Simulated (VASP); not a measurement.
# NbH2 (Fm-3m) in VASP: further runs

One crystal, NbH2, is run at these levels: PBE; tasks: single point.

Program: VASP 6.6.1. These are calculated values, not measurements. Logs are shortened: lines on timing, memory, paths and dates and some standing lists are left out, and cuts for length are marked.

## (1) The crystal as given

It takes space group Fm-3m (No. 225, cubic). Conventional cell: a = 4.563 Å, b = 4.563 Å, c = 4.563 Å, α = 90.00°, β = 90.00°, γ = 90.00°. Nb (site symmetry m-3m) has 8 H at 1.98 Å as nearest neighbours. H (site symmetry -43m) is surrounded by 4 Nb at 1.98 Å.

## (2) Single point, PBE

File INCAR:

```
SYSTEM = NbH2
PREC     = Accurate       ! precision mode
ENCUT    = 700            ! plane-wave cutoff, eV
EDIFF    = 1E-6           ! SCF threshold, eV
ISMEAR   = 1              ! smearing method
SIGMA    = 0.1            ! smearing width, eV
LREAL    = .FALSE.        ! projectors in reciprocal space
LASPH    = .TRUE.         ! aspherical terms in the spheres
NELM     = 100            ! most SCF steps
ALGO     = Normal         ! electronic algorithm
ISIF     = 2              ! what is computed and relaxed
LWAVE    = .FALSE.        ! write WAVECAR
LCHARG   = .FALSE.        ! write CHGCAR
GGA      = PE             ! functional
ADDGRID  = .FALSE.
```

File KPOINTS:

```
Automatic mesh
0
G
  15 15 15
  0 0 0
```

File POSCAR:

```
NbH2
1.0
    0.0000000000      2.2815000000      2.2815000000
    2.2815000000      0.0000000000      2.2815000000
    2.2815000000      2.2815000000      0.0000000000
Nb H
1 2
Direct
    0.0024570000     -0.0038000000      0.0209360000
    0.7672060000      0.7617910000      0.7088750000
    0.2412590000      0.2701910000      0.2390720000
```

Potentials or basis: VASP PAW PBE potentials, release 64 (Nb_sv, H).

Started as:

```bash
cat potpaw_PBE.64/Nb_sv/POTCAR potpaw_PBE.64/H/POTCAR > POTCAR
mpirun -np 1 vasp_std > vasp.out
```

OUTCAR:

```text
SYSTEM = NbH2
   PREC = Accurate
   ENCUT = 700
   EDIFF = 1E-6
   ISMEAR = 1
   LREAL = .FALSE.
   LASPH = .TRUE.
   NELM = 100
   ISIF = 2
   GGA = PE

 Found   1688 irreducible k-points:

 Following reciprocal coordinates:
            Coordinates               Weight
  0.000000  0.000000  0.000000      1.000000
  0.066667  0.000000  0.000000      2.000000
  0.000000  0.066667  0.000000      2.000000
  0.000000  0.000000  0.066667      2.000000
  0.066667  0.066667  0.066667      2.000000
  0.133333  0.000000  0.000000      2.000000
   k-points           NKPTS =   1688   k-points in BZ     NKDIM =   1688   number of bands    NBANDS=     11
   number of dos      NEDOS =    301   number of ions     NIONS =      3
   total plane-waves  NPLWV =  21952
   dimension x,y,z NGX =    28 NGY =   28 NGZ =   28
   dimension x,y,z NGXF=    56 NGYF=   56 NGZF=   56
   ions per type =               1   2
   NGX,Y,Z   is equivalent  to a cutoff of  14.43, 14.43, 14.43 a.u.
   NGXF,Y,Z  is equivalent  to a cutoff of  28.85, 28.85, 28.85 a.u.
 SYSTEM =  NbH2
   PREC   = accura    normal or accurate (medium, high low for compatibility)
   ISTART =      0    job   : 0-new  1-cont  2-samecut
   ICHARG =      2    charge: 1-file 2-atom 10-const
   ISPIN  =      1    spin polarized calculation?
   LNONCOLLINEAR =      F non collinear calculations
   LSORBIT =      F    spin-orbit coupling
   LASPH  =      T    aspherical Exc in radial PAW
   ENCUT  =  700.0 eV  51.45 Ry    7.17 a.u.   6.96  6.96  6.96*2*pi/ulx,y,z
   NELM   =    100;   NELMIN=  2; NELMDL= -5     # of ELM steps
   EDIFF  = 0.1E-05   stopping-criterion for ELM
   LREAL  =      F    real-space projection
[... 7 lines left out ...]
   TEBEG  =    0.0;   TEEND  =   0.0 temperature during run
   PSTRESS=    0.0 pullay stress
   NELECT =      15.0000    total number of electrons
   NUPDOWN=      -1.0000    fix difference up-down
   EMIN   =  10.00;   EMAX   =-10.00  energy-range for DOS
   EFERMI =   0.00;   METHOD = LEGACY
   ISMEAR =     1;   SIGMA  =   0.10  broadening in eV -4-tet -1-fermi 0-gaus
   EFERMI_NEDOS =   21; number of points for ismear=-14 and -15
   IALGO  =     38    algorithm
   IMIX   =      4    mixing-type and parameters
     AMIX     =   0.40;   BMIX     =  1.00
     AMIX_MAG =   1.60;   BMIX_MAG =  1.00
  volume/ion in A,a.u.               =       7.92        53.43
  Fermi-wavevector in a.u.,A,eV,Ry     =   1.404564  2.654241 26.841563  1.972799
  Thomas-Fermi vector in A             =   2.527113
   LORBIT       =      0    0 simple, 1 ext, 2 COOP (PROOUT), +10 PAW based schemes
   GGA     = PE    functional components
   LHFCALC =     F    Hartree Fock is set to
   AEXX    =    0.0000 exact exchange contribution
   IVDW    =     0    specifies the selected vdW correction
   LEPSILON=     F    determine dielectric tensor
   LRPA    =     F    only Hartree local field effects (RPA)
 non-spin polarized calculation
 Methfessel and Paxton  Order N= 1 SIGMA  =   0.10
  energy-cutoff  :      700.00
  volume of cell :       23.75
 maximum number of plane-waves:      1018
   NGX = 13   NGY = 13   NGZ = 13

 number of electron      15.0000000 magnetization

 Free energy of the ion-electron system (eV)
  ---------------------------------------------------
  ext. energy  EPLUGINS =         0.00000000
  ---------------------------------------------------
  free energy    TOTEN  =       -17.62659253 eV

  energy without entropy =      -17.62628163  energy(sigma->0) =      -17.62648890

 E-fermi :   9.9643     XC(G=0): -12.0144

 val. band max:        9.9640104928   @ k =  -0.4000   0.3333   0.4000
 cond. band min:       9.9643219078   @ k =   0.4667  -0.4000  -0.2667
 fundamental gap:      0.0003114150
 Fermi energy:         9.9643206621

 k-point     1 :       0.0000    0.0000    0.0000
  band No.  band energies     occupation
      1     -45.4740      2.00000
      2     -21.2624      2.00000
      3     -21.2448      2.00000
      4     -21.2356      2.00000
      5      -0.7266      2.00000
      6       7.5526      2.00000
      7       8.6281      2.00000
      8       8.6530      2.00000
      9       9.8693      2.03822
     10      11.2022     -0.00000
     11      11.2081     -0.00000

 k-point     2 :       0.0667    0.0000    0.0000
  band No.  band energies     occupation
      1     -45.4704      2.00000
      2     -21.2740      2.00000
      3     -21.2590      2.00000
      4     -21.2478      2.00000
      5      -0.6093      2.00000
      6       7.0602      2.00000
      7       8.6056      2.00000
      8       8.6937      2.00000
      9      10.6053     -0.00000
     10      11.1506     -0.00000
     11      11.1584     -0.00000

 k-point     3 :       0.0000    0.0667    0.0000
  band No.  band energies     occupation
      1     -45.4703      2.00000
      2     -21.2819      2.00000
      3     -21.2596      2.00000
      4     -21.2399      2.00000
      5      -0.6041      2.00000
      6       7.0224      2.00000
      7       8.6152      2.00000
      8       8.7150      2.00000
      9      10.6243     -0.00000
     10      11.1499     -0.00000
     11      11.1554     -0.00000

 k-point     4 :       0.0000    0.0000    0.0667
  band No.  band energies     occupation
      1     -45.4703      2.00000
      2     -21.2938      2.00000
      3     -21.2487      2.00000
      4     -21.2394      2.00000
      5      -0.6004      2.00000
      6       6.9700      2.00000
      7       8.6925      2.00000
      8       8.7119      2.00000
      9      10.6116     -0.00000
     10      11.1484     -0.00000
     11      11.1536     -0.00000

 k-point     5 :       0.0667    0.0667    0.0667
  band No.  band energies     occupation
      1     -45.4703      2.00000
      2     -21.2774      2.00000
      3     -21.2617      2.00000
      4     -21.2420      2.00000
      5      -0.6072      2.00000
      6       7.0386      2.00000
      7       8.6252      2.00000
      8       8.6981      2.00000
      9      10.6077     -0.00000
     10      11.1514     -0.00000
     11      11.1566     -0.00000

 k-point     6 :       0.1333    0.0000    0.0000
  band No.  band energies     occupation
      1     -45.4602      2.00000
      2     -21.3548      2.00000
      3     -21.2742      2.00000
      4     -21.2584      2.00000
      5      -0.2759      2.00000
      6       6.1821      2.00000
      7       8.7220      2.00000
      8       8.8421      2.00000
      9      11.0383     -0.00000
     10      11.0588     -0.00000
     11      11.9306     -0.00000

 [... further k-points ...]

------------------------ aborting loop because EDIFF is reached ----------------------------------------

  FORCE on cell =-STRESS in cart. coord.  units (eV):
  Direction    XX          YY          ZZ          XY          YZ          ZX
  --------------------------------------------------------------------------------------
  -------------------------------------------------------------------------------------
  Total        0.1370745      0.0563250      0.1774292      0.3393924     -0.5287414     -0.1596555
  in kB        9.2464651      3.7994452     11.9686246     22.8939784    -35.6666620    -10.7696850
  external PRESSURE =       8.3381783 kB  Pullay stress =       0.0000000 kB

 VOLUME and BASIS-vectors are now :
 -----------------------------------------------------------------------------
  energy-cutoff  :      700.00
  volume of cell :       23.75
      direct lattice vectors                 reciprocal lattice vectors
     0.000000000  2.281500000  2.281500000    -0.219154065  0.219154065  0.219154065
     2.281500000  0.000000000  2.281500000     0.219154065 -0.219154065  0.219154065
     2.281500000  2.281500000  0.000000000     0.219154065  0.219154065 -0.219154065

 POSITION                                       TOTAL-FORCE (eV/Angst)
 -----------------------------------------------------------------------------------
      2.32060      0.05337      2.27844        -0.640428     -1.017227      0.622677
      3.35532      3.36768      3.48841         0.676530      0.629186     -0.556335
      1.16188      1.09588      1.16687        -0.036102      0.388041     -0.066342
 -----------------------------------------------------------------------------------
    total drift:                               -0.000017     -0.000010      0.000002

  FREE ENERGIE OF THE ION-ELECTRON SYSTEM (eV)
  ---------------------------------------------------
  free  energy   TOTEN  =       -17.6265925304 eV

  energy  without entropy=      -17.6262816350  energy(sigma->0) =      -17.62648890
```

Wall time 8.7 min (1 thread of Intel Xeon Platinum 8259CL at 2.50GHz (Skylake/Cascade Lake), shared host); peak memory 0.81 GiB.

These settings aren't checked as converged: the numbers below hold their error.

What came out:

```yaml
Free_energy: -17.6266 eV
Pressure: 0.8 GPa
Largest_force: 1.354 eV/Å
Band_gap_on_the_k_mesh: none (metal or under the smearing width)
```

## (3) Single point, PBE

File INCAR:

```
  ALGO = Normal
  EDIFF = 1E-6
  ENCUT = 500
  GGA = PE
  ISIF = 2
  ISMEAR = 0
  LASPH = T
  LCHARG = F
  LREAL = F
  LWAVE = F
  NELM = 60
  PREC = Accurate
  SIGMA = 0.02
```

File KPOINTS:

```
k-points
0
Gamma
  5 5 5
```

File POSCAR:

```
NbH2
1.0
    0.0000000000      2.2815000000      2.2815000000
    2.2815000000      0.0000000000      2.2815000000
    2.2815000000      2.2815000000      0.0000000000
Nb H
1 2
Direct
    0.0000000000      0.0000000000      0.0000000000
    0.7500000000      0.7500000000      0.7500000000
    0.2500000000      0.2500000000      0.2500000000
```

Potentials or basis: VASP PAW PBE potentials, release 64 (Nb_sv_GW, H_GW).

Started as:

```bash
cat potpaw_PBE.64/Nb_sv_GW/POTCAR potpaw_PBE.64/H_GW/POTCAR > POTCAR
mpirun -np 1 vasp_std > vasp.out
```

It took 7 s on 1 thread of Intel Xeon Platinum 8259CL at 2.50GHz (Skylake/Cascade Lake), shared host; peak memory 0.14 GiB.

It converged, with:

| Property | Result |
| --- | --- |
| Free energy | -18.9082 eV |
| Pressure | -1.6 GPa |
| Band gap on the k mesh | none (metal or under the smearing width) |

Levels at points of the mesh, in eV from the Fermi level:
```tsv
k point	band 5	band 6	band 7	band 8	band 9	band 10
(0.00, 0.00, 0.00)	-10.59	-1.25	-1.25	-1.25	-1.13	1.35
```

Caveat: the k mesh is coarse (spacing up to 0.48 Å⁻¹), so the values aren't converged.

## (4) Single point, PBE

File INCAR:

```
SYSTEM = NbH2
  ALGO = Normal
  EDIFF = 1E-6
  ENCUT = 450
  GGA = PE
  ISIF = 2
  ISMEAR = 0
  LASPH = .TRUE.
  LCHARG = .FALSE.
  LREAL = .FALSE.
  LWAVE = .FALSE.
  NELM = 100
  PREC = Accurate
  SIGMA = 0.02
```

File KPOINTS:

```
k-points
0
G
  5 5 5
  0 0 0
```

POSCAR is that of step 3.

Started as:

```bash
cat potpaw_PBE.64/Nb_sv_GW/POTCAR potpaw_PBE.64/H_GW/POTCAR > POTCAR
mpirun -np 1 vasp_std > vasp.out
```

Wall time 5 s (1 thread of AMD EPYC 9R45 (Zen 5), shared host); peak memory 0.1 GiB.

Results (log left out):

- Free energy: -18.9035 eV
- Pressure: -1.6 GPa
- Band gap on the k mesh: none (metal or under the smearing width)

Levels at points of the mesh, in eV from the Fermi level:
| k point | band 3 | band 4 | band 5 | band 6 | band 7 | band 8 | band 9 | band 10 | band 11 |
| --- | --- | --- | --- | --- | --- | --- | --- | --- | --- |
| (0.00, 0.00, 0.00) | -31.11 | -31.11 | -10.59 | -1.25 | -1.25 | -1.25 | -1.13 | 1.35 | 1.35 |

Caveat: the k mesh is coarse (spacing up to 0.48 Å⁻¹), so the values aren't converged.

## (5) Single point, PBE

File INCAR:

```
PREC = Accurate
ENCUT = 500
EDIFF = 1E-6
ISMEAR = 0
SIGMA = 0.02
LREAL = False
LASPH = True
NELM = 100
ALGO = Normal
ISIF = 2
LWAVE = False
LCHARG = False
GGA = PE
```

File KPOINTS:

```
regular mesh
0
Gamma
  5 5 5
```

POSCAR is that of step 4.

Started as:

```bash
cat potpaw_PBE.64/Nb_sv_GW/POTCAR potpaw_PBE.64/H_GW/POTCAR > POTCAR
mpirun -np 1 vasp_std > vasp.out
```

Wall time 14 s (1 thread of Intel Xeon Platinum 8375C at 2.90GHz (Ice Lake), shared host); peak memory 0.14 GiB.

Results (log left out):

| Item | Value |
| --- | --- |
| Free energy | -18.9082 eV |
| Pressure | -1.6 GPa |
| Band gap on the k mesh | none (metal or under the smearing width) |

Levels at points of the mesh, in eV from the Fermi level:
| k point | band 4 | band 5 | band 6 | band 7 | band 8 | band 9 | band 10 | band 11 |
| --- | --- | --- | --- | --- | --- | --- | --- | --- |
| (0.00, 0.00, 0.00) | -31.11 | -10.59 | -1.25 | -1.25 | -1.25 | -1.13 | 1.35 | 1.35 |

Caveat: the k mesh is coarse (spacing up to 0.48 Å⁻¹), so the values aren't converged.

## (6) Single point, PBE

File INCAR:

```
  PREC = Accurate
  ENCUT = 450
  EDIFF = 1E-7
  ISMEAR = 0
  SIGMA = 0.02
  LREAL = F
  LASPH = T
  NELM = 100
  ALGO = Fast
  ISIF = 2
  LWAVE = F
  LCHARG = F
  GGA = PE
```

KPOINTS is that of step 5.

POSCAR is that of step 5.

Potentials or basis: VASP PAW PBE potentials, release 64 (Nb_sv_GW, H_GW).

Started as:

```bash
cat potpaw_PBE.64/Nb_sv_GW/POTCAR potpaw_PBE.64/H_GW/POTCAR > POTCAR
mpirun -np 1 vasp_std > vasp.out
```

It took 12 s on 1 thread of Intel Xeon Platinum 8375C at 2.90GHz (Ice Lake), shared host; peak memory 0.14 GiB.

It converged, with:

* Free energy: -18.9035 eV
* Pressure: -1.6 GPa
* Band gap on the k mesh: none (metal or under the smearing width)

Levels at points of the mesh, in eV from the Fermi level:
```
           k point  band 3  band 4  band 5  band 6  band 7  band 8  band 9  band 10  band 11
(0.00, 0.00, 0.00)  -31.11  -31.11  -10.59   -1.25   -1.25   -1.25   -1.13     1.35     1.35
```

Caveat: the k mesh is coarse (spacing up to 0.48 Å⁻¹), so the values aren't converged.

## (7) The runs side by side

| cutoff (eV) | further INCAR settings | gap on the mesh (eV) | pressure (GPa) |
| --- | --- | --- | --- |
| 500 | ALGO = Normal; EDIFF = 1e-06 | none | -1.6 |
| 450 | ALGO = Normal; EDIFF = 1e-06 | none | -1.6 |
| 450 | ALGO = Fast; EDIFF = 1e-07 | none | -1.6 |

Alike in all rows: task single point; level PBE; potentials or basis VASP PAW PBE potentials, release 64 (Nb_sv_GW, H_GW); no spin polarisation; cell as given; k mesh 5 × 5 × 5; smearing gaussian 0.02 eV; the mesh is coarse, so values aren't converged.

Caveats: all runs use coarse meshes.

Absolute energies hang on the potentials; compare differences alone.
